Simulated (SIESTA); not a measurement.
## CuPt under changes of volume

One of the cells (13.644 Å³/atom); the others are scaled copies at fixed shape and fractional positions:

```
Pt Cu
1.0
     1.36230    0.78652    4.24445
    -1.36230    0.78652    4.24445
     0.00000   -1.57305    4.24445
Pt Cu
1 1
Direct
  0.50000 0.50000 0.50000
  0.00000 0.00000 0.00000
```

The cell comes from a database or a generator and needn't be the stable form of this composition.

- Program: SIESTA 5.4.2
- Functional: PBEsol
- Potentials or basis: PseudoDojo 0.4 standard (PBEsol files)
- Basis: DZP (energy shift 0.003 Ry; two zetas on semicore shells)
- Grid cutoff: 800 Ry
- Energy shift: 0.003 Ry
- k mesh: 11 × 11 × 11
- Occupations: fermi-dirac, width 0.05 eV
- Spin: no spin polarisation

```tsv
volume (Å³/atom)	energy over the lowest point (meV/atom)	pressure (GPa)
12.825	25.88	13.8
13.098	7.86	7.5
13.371	0.00	2.0
13.644	0.53	-2.4
13.916	?	?
14.189	22.85	-10.4
14.462	43.43	-13.6
```

**Question.** What does the run at 13.916 Å³/atom give?

**Answer.** Energy over the lowest point 8.24 meV/atom; pressure -6.6 GPa.

Worked out: A Birch-Murnaghan fit of order 3 (a polynomial in V^(-2/3)) to the other rows has its minimum at 13.49 Å³/atom with B0 = V·E''(V) = 234 GPa and B' = 5.4 at fixed shape and positions, which overstates the stiffness. It gives 8.39 meV/atom at 13.916 Å³/atom, against the run's 8.24, and -dE/dV = -6.7 GPa, against -6.6.

Energies are extrapolated to zero smearing.

Caveats: short orbitals over semicore shells can move pressures by several GPa; the basis of atomic orbitals isn't converged, which shifts pressures, moduli and gaps.

Run times: 7 timed runs behind this (PBEsol single point; inputs of 2 atoms) took 2.1 to 2.6 min of wall time each (median 2.4 min), on one thread of Intel Xeon Platinum 8488C (Sapphire Rapids). Launch command of the longest: `siesta < CuPt.fdf > CuPt.out 2>&1`. The hosts were shared with other jobs, which can slow a run.
